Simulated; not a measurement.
**CsI: LDA, GGA and meta-GGA on one cell**

Aim: hold the geometry of CsI and change the functional (LDA, PBEsol, r²SCAN), with LAPW and PAW, to see how pressure and electronic structure move. Some runs scale the volume too.

Method: DFT, scalar-relativistic, functionals as named in each step.

### 1 The starting structure

Symmetry: Pm-3m, No. 221, cubic system. Conventional cell: a = 4.567 Å, b = 4.567 Å, c = 4.567 Å, α = 90.00°, β = 90.00°, γ = 90.00°. Cs (site symmetry m-3m) is surrounded by 8 I at 3.95 Å. I (site symmetry m-3m) is surrounded by 8 Cs at 3.95 Å.

As a file:

```xyz
2
Lattice="4.5667 0.0000 0.0000 0.0000 4.5667 0.0000 0.0000 0.0000 4.5667" Properties=species:S:1:pos:R:3 pbc="T T T"
Cs    0.0000    0.0000    0.0000
I     2.2833    2.2833    2.2833
```

Atoms are numbered in the order of the input: Cs1, I2.

### 2 LDA, LAPW

File input.yaml:

```yaml
crystal:
  lattice:
    - [4.5667, 0.0, 0.0]
    - [0.0, 4.5667, 0.0]
    - [0.0, 0.0, 4.5667]
  atoms:
    - { symbol: Cs, position: [0.0, 0.0, 0.0] }
    - { symbol: I, position: [0.5, 0.5, 0.5] }
kpoints:
  mp_grid: { grid: [7, 7, 7] }
  band_path:
    path:
      - [0.0, 0.0, 0.0]
      - [0.0, 0.5, 0.0]
      - [0.5, 0.5, 0.0]
      - [0.0, 0.0, 0.0]
      - [0.5, 0.5, 0.5]
      - [0.0, 0.5, 0.0]
      - [0.5, 0.5, 0.5]
      - [0.5, 0.5, 0.0]
    npoints: 5
scf:
  occupations: { method: fermi_dirac, width: 0.01 }
hamiltonian:
  xc: lda
  pseudopotentials: { kind: all_electron, lapw: { basis_error: 0.00025 } }
output:
  forces: true
  stress: true
  eigenvalues: true
```

Started as:

```sh
> dft run input.yaml --threads 1 --pin off --max-ram 2048MiB --backend cpu --events-out ev --progress --plain --runs-dir out
```

The program printed, shortened:

```text
LAPW: plane waves up to 5.300 Å⁻¹, error target 2.5e-4 eV per atom; small_component_spin mean_spin; I in spheres of 1.972 Å, 25 of its electrons in bands, Dirac shells []; Cs in spheres of 1.983 Å, 25 of its electrons in bands, Dirac shells []
[...]
Pseudopotentials: kind: all_electron
Pseudopotential: Cs, LAPW, valence charge 25, Koelling and Harmon's equation, gaussian nucleus
Pseudopotential: I, LAPW, valence charge 25, Koelling and Harmon's equation, gaussian nucleus
Functional definition: SPW92
[...]
Crystal: 2 atoms, lattice volume = 95.237 Å³
Basis set: ecut = 107.02644632751996 eV, 251 PW (Γ), exchange–correlation at level 2
Bands: 30, of which v1, the nominal top of the filled ones, is band 25 counted from 1 (24 counted from 0)
Symmetry: 48 space group operations
Space group: Pm-3m (ITA 221), of the structure as read, at distance tolerance 4.6e-5 Å
k-points: 20 of 343
[...]
SCF iter   1: F=—  HF=-405208.114033 eV  |F-HF|=—  |Δ(HF+E_count)|=         —  Δρ=8.28e-3  dr2=2.33e-1  ethr=4.67e-4  ⟨swp⟩=3.2  Hψ=3580  notcnv=0
[...]
the basis was enlarged: its passes take 145.1 KiB over the memory plan, 1 of 1 planned eigensolver slots
[...]
SCF iter   8: F=-405207.969842 eV  HF=-405207.969842 eV  |F-HF|=2.27e-9  |Δ(HF+E_count)|=   2.98e-7  Δρ=3.24e-6  dr2=2.16e-8  ethr=1.08e-9  ⟨swp⟩=2.2  Hψ=1944  notcnv=0
[...]
NSCF: frozen V_eff on 36 k-points
SCF converged after 8 iterations
Free energy (F): -405207.969842 eV
[...]
E sigma→0 (E₀):  -405207.969842 eV
Fermi energy:    7.459422 eV
[...]
--- Forces (eV/Å), atoms counted from 1 ---
  atom   1  Cs    -0.00000000     0.00000000    -0.00000000
  atom   2  I      0.00000000    -0.00000000     0.00000000
[...]
--- Stress (GPa, compression-positive) ---
       -1.405609       0.000000      -0.000000
        0.000000      -1.405609       0.000000
       -0.000000       0.000000      -1.405609
  P = ⅓ Tr σ = -1.4056 GPa (-14.056 kbar)
--- Band table (eV; the first three rows and the last of 20) ---
[...]
```

Run time: 4.9 s. Hardware: 1 thread of Intel Xeon 6975P-C (Granite Rapids), shared host; peak memory 0.32 GiB.

Result: pressure -1.41 GPa; gap 3.53 eV, indirect from M to Γ.

### 3 LDA, PAW

Edit input.yaml of step 2 so:

```diff
@@ -25,3 +25,3 @@
   xc: lda
-  pseudopotentials: { kind: all_electron, lapw: { basis_error: 0.00025 } }
+  pseudopotentials: { kind: paw }
 output:
@@ -30 +30,6 @@
   eigenvalues: true
+  efg: { contact_densities: true }
+  write_density: true
+  write_potential: true
+  elf: true
+  volumetric_format: npy
```

Started as:

```sh
> dft run input.yaml --threads 1 --pin off --max-ram 2048MiB --backend cpu --events-out ev --progress --plain --runs-dir out
```

The program printed:

```text
I, Cs: output.efg is read without spin–orbit coupling, which moves field gradients at and beside such atoms by some per cent and up to a factor of two; PAW files take it under magnetization.noncollinear and magnetization.spin_orbit
Engine: dft
Pseudopotentials: kind: paw
Pseudopotential: Cs, paw, valence charge 9, recommended cutoff 420 eV (normal)
Pseudopotential: I, paw, valence charge 17, recommended cutoff 420 eV (normal)
[... 1 set-up line as earlier in the session ...]
  exchange = slater_x
  correlation = pw_c
Crystal: 2 atoms, lattice volume = 95.237 Å³
Basis set: ecut = 420 eV, 1863 PW (Γ)
Bands: 17, of which v1, the nominal top of the filled ones, is band 13 counted from 1 (12 counted from 0)
[... 2 set-up lines as earlier in the session ...]
k-points: 20 of 343
Non-local potential: Cs, projectors of the file, l = 0: 3, l = 1: 2, l = 2: 2, l = 3: 2
Non-local potential: I, projectors of the file, l = 0: 2, l = 1: 2, l = 2: 2, l = 3: 2
PAW form: soft (Blöchl's): semilocal exchange-correlation on the pseudo side does not see the compensation charge
PAW frozen core: Cs, regenerated for the run's functional, and the local potential with it (the file was generated under x = pbe(κ = 0.804, μ = 0.2195149727645171), c = pbe(β = 0.06672455060314922))
PAW frozen core: I, regenerated for the run's functional, and the local potential with it (the file was generated under x = pbe(κ = 0.804, μ = 0.2195149727645171), c = pbe(β = 0.06672455060314922))
PAW one-centre angular grid: Cs, 194 points (default); XC on 64 Gauss nodes
PAW one-centre angular grid: I, 590 points (default); XC on 64 Gauss nodes
Initial density: superposition of atomic densities (neutral atoms: chi_scale 0, normalization atom), corrected by the library's trained network
Initial wavefunctions: pseudopotential atomic-orbital guess
Functional: x = slater, c = lda
SCF iter   1: F=—  HF=-12863.856110 eV  |F-HF|=—  |Δ(HF+E_count)|=         —  Δρ=3.60e-3  dr2=7.04e-3  ethr=1.77e-3  ⟨swp⟩=9.2  Hψ=2050  notcnv=0
preconditioner: auto → Resta (q_TF=auto, 2.197 Å⁻¹)  ε∞=2.8  [insulator: Δε(μ)=3.528 eV  Ē_g=10.672 eV  σ=0.010 eV  W_gap=1.00  n_scr=18 (ndim 8)  ℏωp=14.2 eV  f_vac=0.025  D(μ)=0.00/eV (n_scr^D=0)  ε∞_Penn≈2.8]
SCF iter   2: F=—  HF=-12863.855358 eV  |F-HF|=—  |Δ(HF+E_count)|=   7.52e-4  Δρ=1.94e-3  dr2=2.20e-3  ethr=2.71e-5  ⟨swp⟩=3.5  Hψ=764  notcnv=0
SCF iter   3: F=—  HF=-12863.855324 eV  |F-HF|=—  |Δ(HF+E_count)|=   3.41e-5  Δρ=1.95e-4  dr2=5.06e-5  ethr=8.46e-6  ⟨swp⟩=2.8  Hψ=483  notcnv=0
SCF iter   4: F=—  HF=-12863.855344 eV  |F-HF|=—  |Δ(HF+E_count)|=   2.04e-5  Δρ=5.76e-5  dr2=3.91e-6  ethr=1.95e-7  ⟨swp⟩=2.0  Hψ=441  notcnv=0
SCF iter   5: F=—  HF=-12863.855345 eV  |F-HF|=—  |Δ(HF+E_count)|=   1.58e-7  Δρ=1.11e-5  dr2=1.45e-7  ethr=1.50e-8  ⟨swp⟩=2.5  Hψ=605  notcnv=0
SCF iter   6: F=-12863.855345 eV  HF=-12863.855345 eV  |F-HF|=6.73e-9  |Δ(HF+E_count)|=   9.38e-8  Δρ=2.31e-6  dr2=6.04e-9  ethr=3.85e-10  ⟨swp⟩=10.2  Hψ=2285  notcnv=0
SCF 1 converged in 6 iterations: F = -12863.855345 eV  dr2 = 6.04e-9
NSCF: frozen V_eff on 36 k-points
SCF converged after 6 iterations
Free energy (F): -12863.855345 eV
Harris-Foulkes:  -12863.855345 eV  (|F-HF|=6.73e-9)
Internal energy: -12863.855345 eV  (E = F + TS)
E sigma→0 (E₀):  -12863.855345 eV
Fermi energy:    5.462950 eV
--- Per-component energies (eV) ---
  E_band       = -441.604730
  E_kinetic    = 332.401860
  E_local      = -2455.767516  (includes V_loc(G=0)·N_el)
  E_nonlocal   = -52.724073
  E_hartree    = 1217.121601
  E_xc         = -300.509181
  E_vxc        = -255.830555  (∫ρ·V_xc dr)
  E_paw        = -9563.439775  (= ΣΔE_a)
  E_vpaw       = -443.929424  (= ΣTr[D̂ρ^β])
  E_aug_tail   = 0.000077  (compensation charges beyond the density's cutoff)
  E_ewald      = -2041.990108
  E_core_change = 1.051771  (= ΣΔE_core)
  E_smearing   = -0.000000  (= −TS)
  E_closure    = 0.000000  (closes the sum)
  Σ components = -12863.855345   (vs F -12863.855345, Δ=0.00e0)
--- Forces (eV/Å), atoms counted from 1 ---
  atom   1  Cs    -0.00000000     0.00000000    -0.00000000
  atom   2  I      0.00000000    -0.00000000     0.00000000
  max |Σ_I F_I| component: 6.00e-29 eV/Å
--- Stress (GPa, compression-positive) ---
       -1.407852       0.000000       0.000000
        0.000000      -1.407852       0.000000
        0.000000       0.000000      -1.407852
  P = ⅓ Tr σ = -1.4079 GPa (-14.079 kbar)
--- PAW observables at the nuclei: V_zz in 10²¹ V/m², potentials from the cell's mean, atoms counted from 1 ---
  atom   1  Cs V_zz =    +0.000000   η = 0.0000   by run symmetry: forbidden
            electrostatic potential = -9373.779362 V   contact ρ = 1893243.199211 e/Å³
  atom   2  I  V_zz =    -0.000000   η = 0.0000   by run symmetry: forbidden
            electrostatic potential = -8887.072796 V   contact ρ = 1597645.589406 e/Å³
--- Band table (eV; the first three rows and the last of 20) ---
  k-point 0: bands = ["-39.1694", "-39.1694", "-39.1694", "-39.1679", "-39.1679", "-16.6956", "-7.0627", "-3.3239", "-3.3239", "-3.3239", "3.6106", "3.6106", "3.6106", "7.2283", "7.6886", "7.6886", "11.4179"]
  k-point 1: bands = ["-39.1694", "-39.1694", "-39.1694", "-39.1679", "-39.1678", "-16.6909", "-7.0637", "-3.3587", "-3.3114", "-3.3114", "3.2222", "3.5818", "3.5818", "7.6945", "7.8098", "8.1439", "11.3261"]
  k-point 2: bands = ["-39.1694", "-39.1694", "-39.1694", "-39.1679", "-39.1678", "-16.6801", "-7.0677", "-3.4277", "-3.2830", "-3.2830", "2.5602", "3.5153", "3.5153", "8.1545", "8.6706", "9.2322", "11.2752"]
  k-point 19: bands = ["-39.1694", "-39.1694", "-39.1694", "-39.1676", "-39.1676", "-16.6290", "-6.8063", "-3.5905", "-3.5809", "-3.5809", "2.4240", "2.4240", "2.5033", "9.9743", "10.4169", "10.4169", "11.4274"]
```

Run time: 3.4 s. Hardware: 1 thread of Intel Xeon 6975P-C (Granite Rapids), shared host; peak memory 0.47 GiB.

Read from it: pressure -1.41 GPa; gap 3.53 eV, indirect from M to Γ.

### 4 PBEsol, LAPW

Edit input.yaml of step 3 so:

```diff
@@ -24,4 +24,4 @@
 hamiltonian:
-  xc: lda
-  pseudopotentials: { kind: paw }
+  xc: pbesol
+  pseudopotentials: { kind: all_electron, lapw: { basis_error: 0.00025 } }
 output:
@@ -30,6 +30 @@
   eigenvalues: true
-  efg: { contact_densities: true }
-  write_density: true
-  write_potential: true
-  elf: true
-  volumetric_format: npy
```

Started as:

```sh
> dft run input.yaml --threads 1 --pin off --max-ram 2048MiB --backend cpu --events-out ev --progress --plain --runs-dir out
```

The program printed, shortened:

```text
LAPW: plane waves up to 5.294 Å⁻¹, error target 2.5e-4 eV per atom; small_component_spin mean_spin; I in spheres of 1.971 Å, 25 of its electrons in bands, Dirac shells []; Cs in spheres of 1.984 Å, 25 of its electrons in bands, Dirac shells []
[...]
[... 3 set-up lines as earlier in the session ...]
Functional definition: PBEsol
[...]
Crystal: 2 atoms, lattice volume = 95.237 Å³
Basis set: ecut = 106.7799838363602 eV, 251 PW (Γ), exchange–correlation at level 2
Bands: 30, of which v1, the nominal top of the filled ones, is band 25 counted from 1 (24 counted from 0)
[... 2 set-up lines as earlier in the session ...]
k-points: 20 of 343
[...]
SCF iter   1: F=—  HF=-405365.103512 eV  |F-HF|=—  |Δ(HF+E_count)|=         —  Δρ=8.03e-3  dr2=2.21e-1  ethr=4.43e-4  ⟨swp⟩=2.9  Hψ=3574  notcnv=0
[...]
the basis was enlarged: its passes take 428.9 KiB over the memory plan, 1 of 1 planned eigensolver slots
[...]
SCF iter   8: F=-405364.982642 eV  HF=-405364.982642 eV  |F-HF|=1.95e-8  |Δ(HF+E_count)|=   7.48e-7  Δρ=3.31e-6  dr2=1.94e-8  ethr=8.30e-10  ⟨swp⟩=3.0  Hψ=2042  notcnv=0
[...]
NSCF: frozen V_eff on 36 k-points
SCF converged after 8 iterations
Free energy (F): -405364.982642 eV
[...]
E sigma→0 (E₀):  -405364.982642 eV
Fermi energy:    7.715605 eV
[...]
--- Forces (eV/Å), atoms counted from 1 ---
  atom   1  Cs    -0.00000000    -0.00000000    -0.00000000
  atom   2  I      0.00000000    -0.00000000     0.00000000
[...]
--- Stress (GPa, compression-positive) ---
       -0.452934      -0.000000       0.000000
       -0.000000      -0.452934      -0.000000
        0.000000      -0.000000      -0.452934
  P = ⅓ Tr σ = -0.4529 GPa (-4.529 kbar)
--- Band table (eV; the first three rows and the last of 20) ---
[...]
```

Wall time 5.1 s (1 thread of Intel Xeon 6975P-C (Granite Rapids), shared host); peak memory 0.32 GiB.

This run gives: pressure -0.45 GPa; gap 3.72 eV, indirect from M to Γ.

### 5 PBEsol, PAW

Edit input.yaml of step 4 so:

```diff
@@ -25,3 +25,3 @@
   xc: pbesol
-  pseudopotentials: { kind: all_electron, lapw: { basis_error: 0.00025 } }
+  pseudopotentials: { kind: paw }
 output:
@@ -30 +30,6 @@
   eigenvalues: true
+  efg: { contact_densities: true }
+  write_density: true
+  write_potential: true
+  elf: true
+  volumetric_format: npy
```

Started as:

```sh
> dft run input.yaml --threads 1 --pin off --max-ram 2048MiB --backend cpu --events-out ev --progress --plain --runs-dir out
```

The program printed, shortened:

```text
I, Cs: output.efg is read without spin–orbit coupling, which moves field gradients at and beside such atoms by some per cent and up to a factor of two; PAW files take it under magnetization.noncollinear and magnetization.spin_orbit
[...]
[... 4 set-up lines as earlier in the session ...]
[...]
Crystal: 2 atoms, lattice volume = 95.237 Å³
Basis set: ecut = 420 eV, 1863 PW (Γ), exchange–correlation on 64×64×64 points (8 copies of the dense FFT grid, shifted against one another)
Bands: 17, of which v1, the nominal top of the filled ones, is band 13 counted from 1 (12 counted from 0)
[... 2 set-up lines as earlier in the session ...]
k-points: 20 of 343
[...]
  atom   1  Cs    -0.00000000     0.00000000    -0.00000000
  atom   2  I      0.00000000     0.00000000    -0.00000000
[...]
--- Stress (GPa, compression-positive) ---
       -0.455197       0.000000       0.000000
        0.000000      -0.455197       0.000000
        0.000000       0.000000      -0.455197
  P = ⅓ Tr σ = -0.4552 GPa (-4.552 kbar)
--- PAW observables at the nuclei: V_zz in 10²¹ V/m², potentials from the cell's mean, atoms counted from 1 ---
  atom   1  Cs V_zz =    -0.000000   η = 0.0000   by run symmetry: forbidden
            electrostatic potential = -9373.502825 V   contact ρ = 1897985.867842 e/Å³
  atom   2  I  V_zz =    -0.000000   η = 0.0000   by run symmetry: forbidden
            electrostatic potential = -8887.082066 V   contact ρ = 1601669.578883 e/Å³
--- Band table (eV; the first three rows and the last of 20) ---
  k-point 0: bands = ["-39.0062", "-39.0062", "-39.0062", "-39.0048", "-39.0048", "-16.4814", "-6.8309", "-3.1615", "-3.1615", "-3.1615", "3.7760", "3.7760", "3.7760", "7.5791", "7.9627", "7.9627", "11.6318"]
[...]
```

Run time: 3.4 s. Hardware: 1 thread of Intel Xeon 6975P-C (Granite Rapids), shared host; peak memory 0.49 GiB.

In short: pressure -0.46 GPa; gap 3.72 eV, indirect from M to Γ.

### 6 PBEsol, LAPW, volume × 1.04

File input.yaml:

```yaml
crystal:
  lattice:
    - [4.6267950494, 0.0, 0.0]
    - [0.0, 4.6267950494, 0.0]
    - [0.0, 0.0, 4.6267950494]
  atoms:
    - { symbol: Cs, position: [0.0, 0.0, 0.0] }
    - { symbol: I, position: [0.5, 0.5, 0.5] }
kpoints:
  mp_grid: { grid: [7, 7, 7] }
scf:
  occupations: { method: fermi_dirac, width: 0.01 }
hamiltonian:
  xc: pbesol
  pseudopotentials: { kind: all_electron, lapw: { basis_error: 0.00025 } }
output:
  forces: true
  stress: true
  eigenvalues: true
```

Started as:

```sh
> dft run input.yaml --threads 1 --pin off --max-ram 2048MiB --backend cpu --events-out ev --progress --plain --runs-dir out
```

The program printed, shortened:

```text
LAPW: plane waves up to 5.213 Å⁻¹, error target 2.5e-4 eV per atom; small_component_spin mean_spin; I in spheres of 1.993 Å, 25 of its electrons in bands, Dirac shells []; Cs in spheres of 2.013 Å, 25 of its electrons in bands, Dirac shells []
[...]
[... 4 set-up lines as earlier in the session ...]
[...]
Crystal: 2 atoms, lattice volume = 99.047 Å³
Basis set: ecut = 103.53587611077499 eV, 251 PW (Γ), exchange–correlation at level 2
Bands: 30, of which v1, the nominal top of the filled ones, is band 25 counted from 1 (24 counted from 0)
[... 2 set-up lines as earlier in the session ...]
k-points: 20 of 343
[...]
SCF iter   1: F=—  HF=-405365.095768 eV  |F-HF|=—  |Δ(HF+E_count)|=         —  Δρ=7.98e-3  dr2=2.33e-1  ethr=4.67e-4  ⟨swp⟩=2.9  Hψ=3568  notcnv=0
[...]
the basis was enlarged: its passes take 577.8 KiB over the memory plan, 1 of 1 planned eigensolver slots
[...]
SCF iter   8: F=-405364.967357 eV  HF=-405364.967357 eV  |F-HF|=2.36e-8  |Δ(HF+E_count)|=   8.56e-7  Δρ=3.35e-6  dr2=2.12e-8  ethr=8.74e-10  ⟨swp⟩=3.0  Hψ=2046  notcnv=0
[...]
SCF converged after 8 iterations
Free energy (F): -405364.967357 eV
[...]
E sigma→0 (E₀):  -405364.967357 eV
Fermi energy:    7.234613 eV
[...]
--- Forces (eV/Å), atoms counted from 1 ---
  atom   1  Cs    -0.00000000    -0.00000000    -0.00000000
  atom   2  I      0.00000000     0.00000000    -0.00000000
[...]
--- Stress (GPa, compression-positive) ---
       -0.816015      -0.000000       0.000000
       -0.000000      -0.816015       0.000000
        0.000000       0.000000      -0.816015
  P = ⅓ Tr σ = -0.8160 GPa (-8.160 kbar)
--- Band table (eV; the first three rows and the last of 20) ---
[...]
```

Wall time 3.5 s (1 thread of Intel Xeon 6975P-C (Granite Rapids), shared host); peak memory 0.32 GiB.

Read from it: pressure -0.82 GPa; gap on the k mesh 3.62 eV (an odd mesh misses the zone boundary).

### 7 PBEsol, PAW, volume × 1.04

Edit input.yaml of step 6 so:

```diff
@@ -14,3 +14,3 @@
   xc: pbesol
-  pseudopotentials: { kind: all_electron, lapw: { basis_error: 0.00025 } }
+  pseudopotentials: { kind: paw }
 output:
@@ -19 +19,6 @@
   eigenvalues: true
+  efg: { contact_densities: true }
+  write_density: true
+  write_potential: true
+  elf: true
+  volumetric_format: npy
```

Started as:

```sh
> dft run input.yaml --threads 1 --pin off --max-ram 2048MiB --backend cpu --events-out ev --progress --plain --runs-dir out
```

The program printed, shortened:

```text
I, Cs: output.efg is read without spin–orbit coupling, which moves field gradients at and beside such atoms by some per cent and up to a factor of two; PAW files take it under magnetization.noncollinear and magnetization.spin_orbit
[...]
[... 4 set-up lines as earlier in the session ...]
[...]
Crystal: 2 atoms, lattice volume = 99.047 Å³
Basis set: ecut = 420 eV, 1935 PW (Γ), exchange–correlation on 64×64×64 points (8 copies of the dense FFT grid, shifted against one another)
Bands: 17, of which v1, the nominal top of the filled ones, is band 13 counted from 1 (12 counted from 0)
[... 2 set-up lines as earlier in the session ...]
k-points: 20 of 343
[...]
  atom   1  Cs    -0.00000000    -0.00000000     0.00000000
  atom   2  I     -0.00000000     0.00000000    -0.00000000
[...]
--- Stress (GPa, compression-positive) ---
       -0.817897       0.000000       0.000000
        0.000000      -0.817897       0.000000
        0.000000       0.000000      -0.817897
  P = ⅓ Tr σ = -0.8179 GPa (-8.179 kbar)
--- PAW observables at the nuclei: V_zz in 10²¹ V/m², potentials from the cell's mean, atoms counted from 1 ---
  atom   1  Cs V_zz =    -0.000000   η = 0.0000   by run symmetry: forbidden
            electrostatic potential = -9373.007524 V   contact ρ = 1897985.043511 e/Å³
  atom   2  I  V_zz =    +0.000000   η = 0.0000   by run symmetry: forbidden
            electrostatic potential = -8886.680131 V   contact ρ = 1601669.765520 e/Å³
--- Band table (eV; the first three rows and the last of 20) ---
  k-point 0: bands = ["-39.3235", "-39.3235", "-39.3235", "-39.3222", "-39.3222", "-16.8808", "-7.1188", "-3.5649", "-3.5649", "-3.5649", "3.4240", "3.4240", "3.4240", "7.1145", "7.6762", "7.6762", "11.1999"]
[...]
```

It took 3 s on 1 thread of Intel Xeon 6975P-C (Granite Rapids), shared host; peak memory 0.48 GiB.

In short: pressure -0.82 GPa; gap on the k mesh 3.62 eV (an odd mesh misses the zone boundary).

### 8 r²SCAN, LAPW

File input.yaml:

```yaml
crystal:
  lattice:
    - [4.5667, 0.0, 0.0]
    - [0.0, 4.5667, 0.0]
    - [0.0, 0.0, 4.5667]
  atoms:
    - { symbol: Cs, position: [0.0, 0.0, 0.0] }
    - { symbol: I, position: [0.5, 0.5, 0.5] }
kpoints:
  mp_grid: { grid: [7, 7, 7] }
  band_path:
    path:
      - [0.0, 0.0, 0.0]
      - [0.0, 0.5, 0.0]
      - [0.5, 0.5, 0.0]
      - [0.0, 0.0, 0.0]
      - [0.5, 0.5, 0.5]
      - [0.0, 0.5, 0.0]
      - [0.5, 0.5, 0.5]
      - [0.5, 0.5, 0.0]
    npoints: 5
scf:
  occupations: { method: fermi_dirac, width: 0.01 }
hamiltonian:
  xc: r2scan
  pseudopotentials: { kind: all_electron, lapw: { basis_error: 0.00025 } }
output:
  forces: true
  stress: true
  eigenvalues: true
```

Started as:

```sh
> dft run input.yaml --threads 1 --pin off --max-ram 2048MiB --backend cpu --events-out ev --progress --plain --runs-dir out
```

The program printed, shortened:

```text
LAPW: plane waves up to 5.292 Å⁻¹, error target 2.5e-4 eV per atom; small_component_spin mean_spin; I in spheres of 1.975 Å, 25 of its electrons in bands, Dirac shells []; Cs in spheres of 1.980 Å, 25 of its electrons in bands, Dirac shells []
[...]
[... 3 set-up lines as earlier in the session ...]
Functional definition: r2SCAN
[...]
Crystal: 2 atoms, lattice volume = 95.237 Å³
Basis set: ecut = 106.71137923671384 eV, 251 PW (Γ), exchange–correlation at level 3
Bands: 30, of which v1, the nominal top of the filled ones, is band 25 counted from 1 (24 counted from 0)
[... 2 set-up lines as earlier in the session ...]
k-points: 20 of 343
[...]
the basis was enlarged: its passes take 4.9 MiB over the memory plan, 1 of 1 planned eigensolver slots
[...]
SCF iter   8: F=-405584.792258 eV  HF=-405584.792258 eV  |F-HF|=9.20e-9  |Δ(HF+E_count)|=   4.24e-7  Δρ=3.05e-6  dr2=2.13e-8  dr2_τ=7.64e-8  ethr=8.78e-10  ⟨swp⟩=3.0  Hψ=1973  notcnv=0
[...]
NSCF: frozen V_eff on 36 k-points
SCF converged after 8 iterations
Free energy (F): -405584.792258 eV
[...]
E sigma→0 (E₀):  -405584.792258 eV
Fermi energy:    7.975503 eV
[...]
--- Forces (eV/Å), atoms counted from 1 ---
  atom   1  Cs    -0.00000000     0.00000000    -0.00000000
  atom   2  I      0.00000000    -0.00000000    -0.00000000
[...]
--- Stress (GPa, compression-positive) ---
        0.377962      -0.000000       0.000000
       -0.000000       0.377962       0.000000
        0.000000       0.000000       0.377962
  P = ⅓ Tr σ = 0.3780 GPa (3.780 kbar)
--- Band table (eV; the first three rows and the last of 20) ---
[...]
```

It took 7.3 s on 1 thread of Intel Xeon 6975P-C (Granite Rapids), shared host; peak memory 0.43 GiB.

This run gives: pressure 0.38 GPa; gap 4.62 eV, indirect from M to Γ.

[end of part 1 of 2]
